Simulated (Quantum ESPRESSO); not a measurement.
# ZnSe (Stilleite) (F-43m) in Quantum ESPRESSO: settings compared

The runs below take ZnSe (Stilleite) through phonons, phonon dispersion, Wannier functions, with PBE, PBE+D3(BJ).

Everything below comes from runs of Quantum ESPRESSO 7.5. Logs are shortened: lines on timing, memory, paths and dates and some standing lists are left out, and cuts for length are marked.

**Measured values to compare with.**

From a printed reference work, textbook, for a bulk crystal of ZnSe: high-frequency dielectric constant 5.9.

The results are compared with them further down.

**1. Starting point**

It takes space group F-43m (No. 216, cubic). The conventional cell has a = 5.668 Å, b = 5.668 Å, c = 5.668 Å, α = 90.00°, β = 90.00°, γ = 90.00°. Se (site symmetry -43m) has 4 Zn at 2.45 Å as nearest neighbours. Around Zn (site symmetry -43m) lie 4 Se at 2.45 Å.

**2. Phonons, PBE**

Input file pw.in:

```
&CONTROL
  calculation = 'scf'
  prefix = 'pwscf'
  outdir = './tmp'
  pseudo_dir = './pseudo'
  tprnfor = .true.
  tstress = .true.
  disk_io = 'low'
/
&SYSTEM
  ibrav = 0
  nat = 2
  ntyp = 2
  ecutwfc = 36
  ecutrho = 216
  nbnd = 15
  occupations = 'smearing'
  smearing = 'fd'
  degauss = 0.00367493
/
&ELECTRONS
  conv_thr = 4d-10
  electron_maxstep = 120
  mixing_beta = 0.5
/
ATOMIC_SPECIES
Se    78.9710 Se.GGA_PBE-JTH.UPF
Zn    65.3800 Zn.GGA_PBE-JTH.UPF
CELL_PARAMETERS angstrom
   0.0000000000    2.8338000000    2.8338000000
   2.8338000000    0.0000000000    2.8338000000
   2.8338000000    2.8338000000    0.0000000000
ATOMIC_POSITIONS crystal
Se     0.7500000000    0.7500000000    0.7500000000
Zn     0.0000000000    0.0000000000    0.0000000000
K_POINTS automatic
6 6 6 1 1 1
```

Input file relax.in:

```
&CONTROL
  calculation = 'vc-relax'
  prefix = 'pwscf'
  outdir = './tmp'
  pseudo_dir = './pseudo'
  tprnfor = .true.
  tstress = .true.
  disk_io = 'low'
  nstep = 40
  forc_conv_thr = 0.0001
  etot_conv_thr = 1d-06
/
&SYSTEM
  ibrav = 0
  nat = 2
  ntyp = 2
  ecutwfc = 36
  ecutrho = 216
  nbnd = 15
  occupations = 'smearing'
  smearing = 'fd'
  degauss = 0.00367493
/
&ELECTRONS
  conv_thr = 4d-10
  electron_maxstep = 120
  mixing_beta = 0.5
/
&IONS
  ion_dynamics = 'bfgs'
/
&CELL
  cell_dynamics = 'bfgs'
  press = 0
  press_conv_thr = 0.2
/
ATOMIC_SPECIES
Se    78.9710 Se.GGA_PBE-JTH.UPF
Zn    65.3800 Zn.GGA_PBE-JTH.UPF
CELL_PARAMETERS angstrom
   0.0000000000    2.8338000000    2.8338000000
   2.8338000000    0.0000000000    2.8338000000
   2.8338000000    2.8338000000    0.0000000000
ATOMIC_POSITIONS crystal
Se     0.7500000000    0.7500000000    0.7500000000
Zn     0.0000000000    0.0000000000    0.0000000000
K_POINTS automatic
6 6 6 1 1 1
```

Input file scf2.in:

```
&CONTROL
  calculation = 'scf'
  prefix = 'pwscf'
  outdir = './tmp'
  pseudo_dir = './pseudo'
  tprnfor = .true.
  tstress = .true.
  disk_io = 'low'
/
&SYSTEM
  ibrav = 0
  nat = 2
  ntyp = 2
  ecutwfc = 36
  ecutrho = 216
  nbnd = 15
  occupations = 'fixed'
/
&ELECTRONS
  conv_thr = 1d-13
  electron_maxstep = 120
  mixing_beta = 0.5
  startingpot = 'file'
  startingwfc = 'file'
/
ATOMIC_SPECIES
Se    78.9710 Se.GGA_PBE-JTH.UPF
Zn    65.3800 Zn.GGA_PBE-JTH.UPF
CELL_PARAMETERS angstrom
   0.0000000000    2.8640232260    2.8640232260
   2.8640232260    0.0000000000    2.8640232260
   2.8640232260    2.8640232260    0.0000000000
ATOMIC_POSITIONS crystal
Se     0.7500000000    0.7500000000    0.7500000000
Zn     0.0000000000    0.0000000000    0.0000000000
K_POINTS automatic
6 6 6 1 1 1
```

Input file ph.in:

```
phonons of ZnSe
&INPUTPH
  prefix = 'pwscf'
  outdir = './tmp'
  tr2_ph = 1d-16
  fildyn = 'dyn'
  niter_ph = 60
  alpha_mix(1) = 0.7
  epsil = .true.
/
0.0000000000 0.0000000000 0.0000000000
```

Input file dynmat.in:

```
&INPUT
  fildyn = 'dyn'
  asr = 'crystal'
  lperm = .true.
  filout = 'dynmat.disp'
  fileig = 'dynmat.eig'
/
```

Input file dynmat_lo.in:

```
&INPUT
  fildyn = 'dyn'
  asr = 'crystal'
  filout = 'dynmat_lo.disp'
  fileig = 'dynmat_lo.eig'
  q(1) = 0
  q(2) = 0
  q(3) = 1
/
```

Potentials or basis: JTH 2.0 PBE.

On the command line:

```bash
OMP_NUM_THREADS=1 pw.x -in pw.in > pw.out
OMP_NUM_THREADS=1 pw.x -in relax.in > relax.out
OMP_NUM_THREADS=1 pw.x -in scf2.in > scf2.out
OMP_NUM_THREADS=1 ph.x -in ph.in > ph.out
OMP_NUM_THREADS=1 dynmat.x -in dynmat.in > dynmat.out
OMP_NUM_THREADS=1 dynmat.x -in dynmat_lo.in > dynmat_lo.out
```

pw.out:

```text
This program is part of the open-source Quantum ESPRESSO suite
     for quantum simulation of materials; please cite
         "P. Giannozzi et al., J. Phys.:Condens. Matter 21 395502 (2009);
         "P. Giannozzi et al., J. Phys.:Condens. Matter 29 465901 (2017);
         "P. Giannozzi et al., J. Chem. Phys. 152 154105 (2020);
     in publications or presentations arising from this work. More details at

     file Se.GGA_PBE-JTH.UPF: wavefunction(s)  0S 4P 0P renormalized
     file Zn.GGA_PBE-JTH.UPF: wavefunction(s)  0S 0P 0P 3D 0D renormalized
     Message from routine setup:
     using ibrav=0 with symmetry is DISCOURAGED, use correct ibrav instead

     G-vector sticks info
     --------------------
     sticks:   dense  smooth     PW     G-vecs:    dense   smooth      PW
     Sum         847     571    187                16457     8873    1639

     Using Slab Decomposition

     bravais-lattice index     =            0
     lattice parameter (alat)  =       7.5733  a.u.
     unit-cell volume          =     307.1384 (a.u.)^3
     number of atoms/cell      =            2
     number of atomic types    =            2
     number of electrons       =        18.00
     number of Kohn-Sham states=           15
     kinetic-energy cutoff     =      36.0000  Ry
     charge density cutoff     =     216.0000  Ry
     scf convergence threshold =      4.0E-10
     mixing beta               =       0.5000
     number of iterations used =            8  plain     mixing
     Exchange-correlation= SLA PW PBX PBC
                           (   1   4   3   4   0   0   0)

     celldm(1)=   7.573263  celldm(2)=   0.000000  celldm(3)=   0.000000
     celldm(4)=   0.000000  celldm(5)=   0.000000  celldm(6)=   0.000000

     crystal axes: (cart. coord. in units of alat)
               a(1) = (   0.000000   0.707107   0.707107 )
               a(2) = (   0.707107   0.000000   0.707107 )
               a(3) = (   0.707107   0.707107   0.000000 )

     reciprocal axes: (cart. coord. in units 2 pi/alat)
               b(1) = ( -0.707107  0.707107  0.707107 )
               b(2) = (  0.707107 -0.707107  0.707107 )
               b(3) = (  0.707107  0.707107 -0.707107 )

     PseudoPot. # 1 for Se read from file:
     Se.GGA_PBE-JTH.UPF
     Pseudo is Projector augmented-wave + core cor, Zval =  6.0
     Generated using ATOMPAW code
     Shape of augmentation charge: BESSEL
     Using radial grid of 1059 points,  4 beta functions with:
                l(1) =   0
                l(2) =   0
                l(3) =   1
                l(4) =   1
     Q(r) pseudized with 0 coefficients

     PseudoPot. # 2 for Zn read from file:
     Zn.GGA_PBE-JTH.UPF
     Pseudo is Projector augmented-wave + core cor, Zval = 12.0
     Generated using ATOMPAW code
     Shape of augmentation charge: SINC**2
     Using radial grid of 1049 points,  6 beta functions with:
                l(1) =   0
                l(2) =   0
                l(3) =   1
                l(4) =   1
                l(5) =   2
                l(6) =   2
     Q(r) pseudized with 0 coefficients

     atomic species   valence    mass     pseudopotential
     Se                6.00    78.97100     Se( 1.00)
     Zn               12.00    65.38000     Zn( 1.00)

     24 Sym. Ops. (no inversion) found

   Cartesian axes

     site n.     atom                  positions (alat units)
         1        Se     tau(   1) = (   1.0606602   1.0606602   1.0606602  )
         2        Zn     tau(   2) = (   0.0000000   0.0000000   0.0000000  )

     number of k points=    28  Fermi-Dirac smearing, width (Ry)=  0.0037
                       cart. coord. in units 2pi/alat
        k(    1) = (   0.0589256   0.0589256   0.0589256), wk =   0.0185185
        k(    2) = (   0.1767767   0.1767767  -0.0589256), wk =   0.0555556
        k(    3) = (   0.2946278   0.2946278  -0.1767767), wk =   0.0555556
        k(    4) = (  -0.2946278  -0.2946278   0.4124790), wk =   0.0555556
        k(    5) = (  -0.1767767  -0.1767767   0.2946278), wk =   0.0555556
        k(    6) = (  -0.0589256  -0.0589256   0.1767767), wk =   0.0555556
[... 20 lines left out ...]
        k(   27) = (   0.2946278   0.2946278   0.2946278), wk =   0.0185185
        k(   28) = (  -0.2946278  -0.2946278   0.8838835), wk =   0.0555556

     Dense  grid:    16457 G-vectors     FFT dimensions: (  36,  36,  36)

     Smooth grid:     8873 G-vectors     FFT dimensions: (  30,  30,  30)

     Check: negative core charge=   -0.000005

     Initial potential from superposition of free atoms

     starting charge      17.9998, renormalised to      18.0000

     negative rho (up, down):  1.738E-04 0.000E+00
     Starting wfcs are   26 randomized atomic wfcs

     Self-consistent Calculation

     iteration #  1     ecut=    36.00 Ry     beta= 0.50
     Davidson diagonalization with overlap
     ethr =  1.00E-02,  avg # of iterations =  7.9

     Threshold (ethr) on eigenvalues was too large:
     Diagonalizing with lowered threshold

     Davidson diagonalization with overlap
     ethr =  2.55E-04,  avg # of iterations =  5.8

     negative rho (up, down):  5.496E-04 0.000E+00

     total energy              =    -433.24530834 Ry
     estimated scf accuracy    <       0.04673716 Ry

     iteration #  2     ecut=    36.00 Ry     beta= 0.50
     Davidson diagonalization with overlap
     ethr =  2.60E-04,  avg # of iterations =  2.0
[... 10 lines left out ...]
     negative rho (up, down):  6.842E-04 0.000E+00

     total energy              =    -433.26438397 Ry
     estimated scf accuracy    <       0.00157572 Ry

     iteration #  4     ecut=    36.00 Ry     beta= 0.50
     Davidson diagonalization with overlap
     c_bands:  1 eigenvalues not converged
     c_bands:  1 eigenvalues not converged
     ethr =  8.75E-06,  avg # of iterations =  5.0

     negative rho (up, down):  7.492E-04 0.000E+00

     total energy              =    -433.26465999 Ry
     estimated scf accuracy    <       0.00051281 Ry

     iteration #  5     ecut=    36.00 Ry     beta= 0.50
     Davidson diagonalization with overlap
     ethr =  2.85E-06,  avg # of iterations =  2.6
[... 51 lines left out ...]
     iteration # 11     ecut=    36.00 Ry     beta= 0.50
     Davidson diagonalization with overlap
     ethr =  9.54E-12,  avg # of iterations =  2.4

     negative rho (up, down):  7.558E-04 0.000E+00

     End of self-consistent calculation

          k = 0.0589 0.0589 0.0589 (  1118 PWs)   bands (ev):

    -7.1397  -0.4594  -0.4543  -0.4543  -0.0913  -0.0913   5.3319   6.0058
     6.0058   7.9710  11.8179  12.0065  12.0065  16.5216  17.1229

          k = 0.1768 0.1768-0.0589 (  1123 PWs)   bands (ev):

    -6.9176  -0.4364  -0.4250  -0.4111  -0.1004  -0.0837   3.7023   5.2966
     5.8404   9.0638  11.7955  12.3234  12.7900  15.9055  16.7637

          k = 0.2946 0.2946-0.1768 (  1126 PWs)   bands (ev):

    -6.5317  -0.3795  -0.3787  -0.2337  -0.0902  -0.0665   1.7550   4.8525
     5.3809   9.1169  12.4156  12.6171  13.8067  16.7947  16.9903

          k =-0.2946-0.2946 0.4125 (  1123 PWs)   bands (ev):

    -6.3808  -0.3732  -0.3631  -0.0913  -0.0702   0.0568   0.9536   4.8567
     5.1002   9.0265  12.1734  12.7148  14.7049  17.0979  18.6129

          k =-0.1768-0.1768 0.2946 (  1116 PWs)   bands (ev):
[... 6 lines left out ...]
    -7.0234  -0.4624  -0.4297  -0.4293  -0.1010  -0.0843   4.4344   5.6497
     5.7280   8.8289  11.3182  12.5196  12.5509  15.7080  17.4956

          k = 0.2946 0.0589 0.0589 (  1119 PWs)   bands (ev):

    -6.8117  -0.4637  -0.3818  -0.3795  -0.1123  -0.0724   3.4902   5.1212
     5.1226   9.7728  10.6240  13.2577  13.4594  14.8761  18.0460

          k = 0.4125 0.1768-0.0589 (  1116 PWs)   bands (ev):

    -6.4927  -0.4057  -0.3344  -0.2878  -0.0885  -0.0584   2.2658   4.1655
     4.7995  10.1884  11.0013  12.8898  14.3559  16.0921  19.0740

          k =-0.1768-0.4125 0.5303 (  1122 PWs)   bands (ev):

    -6.2659  -0.3613  -0.3151  -0.1358  -0.0762   0.1081   1.2229   3.6593
     4.6026  10.1737  11.7498  13.4961  14.5690  16.4428  18.9549

          k =-0.0589-0.2946 0.4125 (  1122 PWs)   bands (ev):

    -6.3968  -0.3596  -0.3449  -0.2043  -0.0892  -0.0353   1.8279   3.6828
     4.9759  10.3454  11.8882  12.7126  14.1122  16.2124  18.3879

          k = 0.0589-0.1768 0.2946 (  1116 PWs)   bands (ev):

    -6.7266  -0.4234  -0.3814  -0.3662  -0.1055  -0.0722   2.9331   4.7335
     5.4447   9.7138  11.4181  12.8890  13.1868  15.5465  17.6721

          k = 0.5303 0.0589 0.0589 (  1115 PWs)   bands (ev):

    -6.3013  -0.4308  -0.2583  -0.2516  -0.0489  -0.0371   1.8903   4.0053
     4.1884   9.4760  10.0296  14.8765  15.7573  16.6600  19.6662

          k =-0.0589-0.5303 0.6482 (  1124 PWs)   bands (ev):

    -6.1462  -0.3834  -0.2416  -0.1916  -0.0589   0.1321   1.4020   3.3931
     3.9236   9.8062  10.6684  14.7336  15.8703  17.1113  19.6139

          k = 0.0589-0.4125 0.5303 (  1121 PWs)   bands (ev):

    -6.1956  -0.3558  -0.2863  -0.1302  -0.0881   0.1466   1.3681   3.0703
     4.3916  10.2647  12.1885  13.5675  15.0847  15.7044  18.0142

          k = 0.1768-0.2946 0.4125 (  1122 PWs)   bands (ev):

    -6.3888  -0.3708  -0.3502  -0.1462  -0.0750  -0.0134   1.3459   4.3297
     5.0128   9.6413  11.9055  13.1059  14.1357  16.9751  18.1661

          k =-0.6482 0.0589 0.0589 (  1125 PWs)   bands (ev):

    -6.1489  -0.4196  -0.2185  -0.2122  -0.0440   0.0799   1.4041   3.7374
     3.9660   9.2477   9.8050  16.0920  16.7832  17.2567  19.9525

          k =-0.5303 0.1768-0.0589 (  1116 PWs)   bands (ev):

    -6.2770  -0.3888  -0.2828  -0.2228  -0.0585   0.0074   1.7364   3.6887
     4.2310  10.0174  10.8112  13.5663  15.5641  16.8031  19.7506

          k =-0.4125 0.0589 0.0589 (  1114 PWs)   bands (ev):

    -6.5486  -0.4515  -0.3197  -0.3142  -0.1041  -0.0592   2.6243   4.4966
     4.5966   9.8810  10.2771  13.8177  14.5666  15.5122  18.8347

          k = 0.1768 0.1768 0.1768 (  1116 PWs)   bands (ev):

    -6.8234  -0.4108  -0.4108  -0.3991  -0.0901  -0.0901   3.0311   5.5997
     5.5997   8.8181  12.5207  12.5207  12.6444  16.5715  16.8478

          k = 0.2946 0.2946 0.0589 (  1119 PWs)   bands (ev):
[... 21 lines left out ...]
    -6.2373  -0.3497  -0.3042  -0.1592  -0.0800   0.0770   1.5142   3.3263
     4.3006  10.8474  11.5745  12.7021  15.4461  16.0819  18.5550

          k =-0.0589-0.2946 0.6482 (  1121 PWs)   bands (ev):

    -6.1435  -0.3488  -0.2636  -0.1454  -0.0926   0.1837   1.3935   3.1719
     3.7817  10.8820  11.6739  13.2242  14.5743  17.1175  19.5140

          k =-0.7660 0.1768 0.1768 (  1128 PWs)   bands (ev):

    -6.1632  -0.3726  -0.2568  -0.1695  -0.0663   0.1588   1.3642   3.0722
     4.3070   9.6819  11.6755  14.6763  15.2172  16.1350  18.3664

          k = 0.2946 0.2946 0.2946 (  1125 PWs)   bands (ev):

    -6.4587  -0.3778  -0.3778  -0.0971  -0.0750  -0.0750   1.2254   5.2574
     5.2574   8.6510  12.5010  12.5010  14.4341  16.7278  18.2996

          k =-0.2946-0.2946 0.8839 (  1122 PWs)   bands (ev):

    -6.3199  -0.3663  -0.3378  -0.1096  -0.0787   0.0820   1.1054   4.0162
     4.9549   9.7481  11.9368  13.2318  14.5556  17.1673  17.9085

     the Fermi energy is     7.0099 ev

!    total energy              =    -433.26474813 Ry
     total all-electron energy =      -433.264748 Ry
     estimated scf accuracy    <          2.3E-10 Ry
     smearing contrib. (-TS)   =      -0.00000000 Ry
     internal energy E=F+TS    =    -433.26474813 Ry

     The total energy is F=E-TS. E is the sum of the following terms:
     one-electron contribution =     -90.60436909 Ry
     hartree contribution      =      44.33414833 Ry
     xc contribution           =     -27.39816757 Ry
     ewald contribution        =     -87.83710093 Ry
     one-center paw contrib.   =    -271.75925888 Ry

     convergence has been achieved in  11 iterations

     negative rho (up, down):  7.558E-04 0.000E+00

     Forces acting on atoms (cartesian axes, Ry/au):

     atom    1 type  1   force =     0.00000000    0.00000000    0.00000000
     atom    2 type  2   force =    -0.00000000   -0.00000000    0.00000000

     Total force =     0.000000     Total SCF correction =     0.000000

     Computing stress (Cartesian axis) and pressure

     negative rho (up, down):  7.558E-04 0.000E+00
          total   stress  (Ry/bohr**3)                   (kbar)     P=       19.24
   0.00013078   0.00000000  -0.00000000           19.24        0.00       -0.00
  -0.00000000   0.00013078  -0.00000000           -0.00       19.24       -0.00
   0.00000000  -0.00000000   0.00013078            0.00       -0.00       19.24

=------------------------------------------------------------------------------=
   JOB DONE.
=------------------------------------------------------------------------------=
```

Run time: 5.9 min. Hardware: 1 thread of Intel Xeon Platinum 8375C at 2.90GHz (Ice Lake), shared host; peak memory 0.12 GiB.

Results:

```
Free energy                                             : -5894.8786 eV
Electronic dielectric tensor (diagonal)                 : 7.34
Born charges (mean of the diagonal)                     : Se -2.11; Zn +1.53 e
Highest phonon frequency at Γ, LO-TO splitting left out : 196 cm⁻¹
Most unstable mode                                      : 23i cm⁻¹
Static dielectric tensor (diagonal)                     : 9.87
```

Levels at points of the mesh, in eV from the valence-band top:
| k point | band 5 | band 6 | band 7 | band 8 | band 9 | band 10 | band 11 | band 12 | band 13 | band 14 |
| --- | --- | --- | --- | --- | --- | --- | --- | --- | --- | --- |
| (0.08, 0.08, 0.08) | -6.02 | -6.02 | -0.67 | 0.00 | 0.00 | 1.84 | 5.81 | 6.00 | 6.00 | 10.38 |

Phonon frequencies in cm⁻¹ (negative: imaginary):
```tsv
q point	frequencies
(0.000, 0.000, 0.000)	-23 -23 -23 196 196 196
```

Electronic dielectric tensor:
```
7.34 0.00 0.00
0.00 7.34 0.00
0.00 0.00 7.34
```

Born effective charge tensors (e):
atom 1, Se
```
-2.11  0.00  0.00
 0.00 -2.11  0.00
 0.00  0.00 -2.11
```
atom 2, Zn
```
1.53 0.00 0.00
0.00 1.53 0.00
0.00 0.00 1.53
```

Optical modes at Γ, degenerate ones joined, polar ones without the macroscopic field:
| cm⁻¹ | components | symmetry | active in | IR intensity, summed ((D/Å)²/amu) |
| --- | --- | --- | --- | --- |
| 196 | 3 | T2 | IR and Raman | 6.42 |

Zone-centre frequencies without and with the macroscopic field along z (cm⁻¹):
```tsv
	optical modes in rising order
without	196 196 196
with the field	196 196 227
```

Static dielectric tensor, electrons and zone-centre modes:
```
9.87 0.00 0.00
0.00 9.87 0.00
0.00 0.00 9.87
```

Caveat: the mesh is thin for the dielectric tensor, Born charges and intensities, which usually come out too large; the cutoff is too short for stress, so the log's stress isn't used; the cutoff is low for these files, which shifts pressure and relaxed volume; the cutoff lies well under what these potentials need, so the values aren't converged; the Born charges break their sum rule by 0.57 e, a sign of too thin a mesh.

[end of part 1 of 3]
